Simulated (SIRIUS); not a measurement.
# CuPd (Skaergaardite) (Pm-3m) in SIRIUS: convergence with k mesh, part 3 of 3

SIRIUS 7.12.0.

## Step 7: With k mesh 9 × 9 × 9

sirius.json

```json
{
  "control": {
    "processing_unit": "cpu",
    "std_evp_solver_name": "lapack",
    "gen_evp_solver_name": "lapack",
    "verbosity": 2,
    "print_forces": true,
    "ortho_rf": true,
    "use_second_variation": true,
    "rmt_max": 3.0,
    "num_bands_to_print": 24,
    "save_wf": true
  },
  "parameters": {
    "electronic_structure_method": "full_potential_lapwlo",
    "xc_functionals": ["XC_GGA_X_PBE", "XC_GGA_C_PBE"],
    "core_relativity": "dirac",
    "valence_relativity": "iora",
    "num_fv_states": 30,
    "smearing": "fermi_dirac",
    "smearing_width": 0.0018374661,
    "pw_cutoff": 20,
    "gk_cutoff": 3.78,
    "lmax_apw": 11,
    "lmax_rho": 8,
    "lmax_pot": 8,
    "num_mag_dims": 0,
    "auto_rmt": 0,
    "ngridk": [9, 9, 9],
    "shiftk": [0, 0, 0],
    "num_dft_iter": 80,
    "energy_tol": 1e-07,
    "density_tol": 1e-05,
    "use_symmetry": true
  },
  "settings": {"tol_ne": 1e-10},
  "iterative_solver": {"type": "exact"},
  "mixer": {"type": "anderson", "beta": 0.5, "max_history": 8},
  "unit_cell": {
    "lattice_vectors": [[5.6465016604, 0.0, 0.0], [0.0, 5.6465016604, 0.0], [0.0, 0.0, 5.6465016604]],
    "atom_types": ["Cu", "Pd"],
    "atom_files": {"Cu": "Cu.json", "Pd": "Pd.json"},
    "atoms": {"Cu": [[0.0, 0.0, 0.0]], "Pd": [[0.5, 0.5, 0.5]]}
  }
}
```

Cu.json

```json
{
  "name": "copper",
  "symbol": "Cu",
  "number": 29,
  "mass": 63.546,
  "rmin": 1e-06,
  "rmt": 2.33,
  "nrmt": 800,
  "rinf": 15.61,
  "core": "1s2s2p",
  "valence": [
    {"basis": [{"enu": 0.06, "dme": 0, "n": 0, "auto": 0}, {"enu": 0.06, "dme": 1, "n": 0, "auto": 0}]},
    {"l": 0, "n": 1, "basis": [{"enu": 0.16, "dme": 0, "n": 0, "auto": 0}]},
    {"l": 1, "n": 2, "basis": [{"enu": 0.16, "dme": 0, "n": 0, "auto": 0}]},
    {"l": 2, "n": 3, "basis": [{"enu": 0.16, "dme": 0, "n": 0, "auto": 0}]},
    {"l": 3, "n": 4, "basis": [{"enu": 0.16, "dme": 0, "n": 0, "auto": 0}]}
  ],
  "lo": [
    {"l": 0, "basis": [{"enu": 0.16, "dme": 0, "n": 0, "auto": 0}, {"enu": 0.16, "dme": 1, "n": 0, "auto": 0}]},
    {
      "l": 0,
      "basis": [{"enu": -3.8459, "dme": 0, "n": 3, "auto": 1}, {"enu": -3.8459, "dme": 1, "n": 3, "auto": 1}]
    },
    {
      "l": 0,
      "basis": [{"enu": -3.8459, "dme": 1, "n": 3, "auto": 1}, {"enu": 0.16, "dme": 0, "n": 0, "auto": 0}]
    },
    {"l": 0, "basis": [{"enu": 0.16, "dme": 0, "n": 0, "auto": 0}, {"enu": 3.1072, "dme": 0, "n": 0, "auto": 0}]},
    {"l": 1, "basis": [{"enu": 0.16, "dme": 0, "n": 0, "auto": 0}, {"enu": 0.16, "dme": 1, "n": 0, "auto": 0}]},
    {
      "l": 1,
      "basis": [{"enu": -2.3053, "dme": 0, "n": 3, "auto": 1}, {"enu": -2.3053, "dme": 1, "n": 3, "auto": 1}]
    },
    {
      "l": 1,
      "basis": [{"enu": -2.3053, "dme": 1, "n": 3, "auto": 1}, {"enu": 0.16, "dme": 0, "n": 0, "auto": 0}]
    },
    {"l": 1, "basis": [{"enu": 0.16, "dme": 0, "n": 0, "auto": 0}, {"enu": 3.5493, "dme": 0, "n": 0, "auto": 0}]},
    {"l": 2, "basis": [{"enu": 0.16, "dme": 0, "n": 0, "auto": 0}, {"enu": 0.16, "dme": 1, "n": 0, "auto": 0}]},
    {"l": 2, "basis": [{"enu": 0.16, "dme": 1, "n": 0, "auto": 0}, {"enu": 0.16, "dme": 2, "n": 0, "auto": 0}]},
    {"l": 2, "basis": [{"enu": 0.16, "dme": 0, "n": 0, "auto": 0}, {"enu": 3.0335, "dme": 0, "n": 0, "auto": 0}]},
    {"l": 3, "basis": [{"enu": 0.16, "dme": 0, "n": 0, "auto": 0}, {"enu": 0.16, "dme": 1, "n": 0, "auto": 0}]},
    {"l": 3, "basis": [{"enu": 0.16, "dme": 0, "n": 0, "auto": 0}, {"enu": 3.3651, "dme": 0, "n": 0, "auto": 0}]}
  ],
  "free_atom": [... radial grid and density of the free atom, the start of the SCF ...]
}
```

Pd.json

```json
{
  "name": "palladium",
  "symbol": "Pd",
  "number": 46,
  "mass": 106.42,
  "rmin": 1e-06,
  "rmt": 2.48,
  "nrmt": 800,
  "rinf": 14.72,
  "core": "1s2s2p3s3p3d",
  "valence": [
    {"basis": [{"enu": 0.06, "dme": 0, "n": 0, "auto": 0}, {"enu": 0.06, "dme": 1, "n": 0, "auto": 0}]},
    {"l": 0, "n": 1, "basis": [{"enu": 0.16, "dme": 0, "n": 0, "auto": 0}]},
    {"l": 1, "n": 2, "basis": [{"enu": 0.16, "dme": 0, "n": 0, "auto": 0}]},
    {"l": 2, "n": 3, "basis": [{"enu": 0.16, "dme": 0, "n": 0, "auto": 0}]},
    {"l": 3, "n": 4, "basis": [{"enu": 0.16, "dme": 0, "n": 0, "auto": 0}]}
  ],
  "lo": [
    {"l": 0, "basis": [{"enu": 0.16, "dme": 0, "n": 0, "auto": 0}, {"enu": 0.16, "dme": 1, "n": 0, "auto": 0}]},
    {"l": 0, "basis": [{"enu": -2.81, "dme": 0, "n": 4, "auto": 1}, {"enu": -2.81, "dme": 1, "n": 4, "auto": 1}]},
    {"l": 0, "basis": [{"enu": -2.81, "dme": 1, "n": 4, "auto": 1}, {"enu": 0.16, "dme": 0, "n": 0, "auto": 0}]},
    {"l": 0, "basis": [{"enu": 0.16, "dme": 0, "n": 0, "auto": 0}, {"enu": 2.7615, "dme": 0, "n": 0, "auto": 0}]},
    {"l": 1, "basis": [{"enu": 0.16, "dme": 0, "n": 0, "auto": 0}, {"enu": 0.16, "dme": 1, "n": 0, "auto": 0}]},
    {
      "l": 1,
      "basis": [{"enu": -1.5649, "dme": 0, "n": 4, "auto": 1}, {"enu": -1.5649, "dme": 1, "n": 4, "auto": 1}]
    },
    {
      "l": 1,
      "basis": [{"enu": -1.5649, "dme": 1, "n": 4, "auto": 1}, {"enu": 0.16, "dme": 0, "n": 0, "auto": 0}]
    },
    {"l": 1, "basis": [{"enu": 0.16, "dme": 0, "n": 0, "auto": 0}, {"enu": 3.1517, "dme": 0, "n": 0, "auto": 0}]},
    {"l": 2, "basis": [{"enu": 0.16, "dme": 0, "n": 0, "auto": 0}, {"enu": 0.16, "dme": 1, "n": 0, "auto": 0}]},
    {"l": 2, "basis": [{"enu": 0.16, "dme": 1, "n": 0, "auto": 0}, {"enu": 0.16, "dme": 2, "n": 0, "auto": 0}]},
    {"l": 2, "basis": [{"enu": 0.16, "dme": 0, "n": 0, "auto": 0}, {"enu": 2.6964, "dme": 0, "n": 0, "auto": 0}]},
    {"l": 3, "basis": [{"enu": 0.16, "dme": 0, "n": 0, "auto": 0}, {"enu": 0.16, "dme": 1, "n": 0, "auto": 0}]},
    {"l": 3, "basis": [{"enu": 0.16, "dme": 0, "n": 0, "auto": 0}, {"enu": 2.9891, "dme": 0, "n": 0, "auto": 0}]}
  ],
  "free_atom": [... radial grid and density of the free atom, the start of the SCF ...]
}
```

sirius_start.json

```json
{
  "control": {
    "processing_unit": "cpu",
    "std_evp_solver_name": "lapack",
    "gen_evp_solver_name": "lapack",
    "verbosity": 1,
    "print_forces": false,
    "ortho_rf": true,
    "use_second_variation": true,
    "rmt_max": 3.0,
    "num_bands_to_print": 24,
    "save_wf": false
  },
  "parameters": {
    "electronic_structure_method": "full_potential_lapwlo",
    "xc_functionals": ["XC_LDA_X", "XC_LDA_C_PW"],
    "core_relativity": "dirac",
    "valence_relativity": "iora",
    "num_fv_states": 30,
    "smearing": "fermi_dirac",
    "smearing_width": 0.0055123983,
    "pw_cutoff": 20,
    "gk_cutoff": 3.02,
    "lmax_apw": 11,
    "lmax_rho": 8,
    "lmax_pot": 8,
    "num_mag_dims": 0,
    "auto_rmt": 0,
    "ngridk": [4, 4, 4],
    "shiftk": [0, 0, 0],
    "num_dft_iter": 30,
    "energy_tol": 0.01,
    "density_tol": 0.05,
    "use_symmetry": true
  },
  "settings": {"tol_ne": 1e-10},
  "iterative_solver": {"type": "exact"},
  "mixer": {"type": "anderson", "beta": 0.5, "max_history": 8},
  "unit_cell": {
    "lattice_vectors": [[5.6465016604, 0.0, 0.0], [0.0, 5.6465016604, 0.0], [0.0, 0.0, 5.6465016604]],
    "atom_types": ["Cu", "Pd"],
    "atom_files": {"Cu": "Cu.json", "Pd": "Pd.json"},
    "atoms": {"Cu": [[0.0, 0.0, 0.0]], "Pd": [[0.5, 0.5, 0.5]]}
  }
}
```

Command:

```
$ OMP_NUM_THREADS=1 sirius.scf --input=sirius_start.json --output=start.json
$ OMP_NUM_THREADS=1 sirius.scf --input=sirius.json --output=output.json --task=1
```

It took 57 s on 1 thread of Arm Neoverse V2, shared host; peak memory 0.42 GiB.

The run converged. Its results:

```
Free energy                                       : -182373.1844 eV
Band gap on the k mesh                            : none (metal or under the smearing width)
All electrons inside the program's atomic spheres : Pd 44.87; Cu 28.12 (radii Cu 2.33, Pd 2.48 bohr)
```

## Step 8: With k mesh 11 × 11 × 11

Changes to sirius.json since step 7:

```diff
@@ -28,3 +28,3 @@
     "auto_rmt": 0,
-    "ngridk": [9, 9, 9],
+    "ngridk": [11, 11, 11],
     "shiftk": [0, 0, 0],
```

Cu.json is that of step 7.

Pd.json is that of step 7.

sirius_start.json is that of step 7.

Command:

```
$ OMP_NUM_THREADS=1 sirius.scf --input=sirius_start.json --output=start.json
$ OMP_NUM_THREADS=1 sirius.scf --input=sirius.json --output=output.json --task=1
```

Run time: 69 s. Hardware: 1 thread of Arm Neoverse V2, shared host; peak memory 0.47 GiB.

It converged, with:

- Free energy: -182373.1906 eV
- Band gap on the k mesh: none (metal or under the smearing width)
- All electrons inside the program's atomic spheres: Pd 44.87; Cu 28.12 (radii Cu 2.33, Pd 2.48 bohr)

## Step 9: The series at a glance

```tsv
k mesh	energy less the tightest run, at zero smearing (meV/atom)	SCF cycles	CPU time (s)	peak memory (GiB)
1 × 1 × 1	-2154.51	10	34	0.33
3 × 3 × 3	-107.10	10	36	0.34
4 × 4 × 4	71.16	13	55	0.35
5 × 5 × 5	4.70	12	53	0.35
7 × 7 × 7	4.08	11	49	0.38
9 × 9 × 9	3.61	10	57	0.42
11 × 11 × 11	0.00	10	69	0.47
```

Not settled before the last step: the energy (to 1 meV/atom). Meshes of other sizes hit other points, so gaps and Fermi surfaces needn't settle smoothly. The tightest run that finished is the yardstick and may itself not be fully converged.
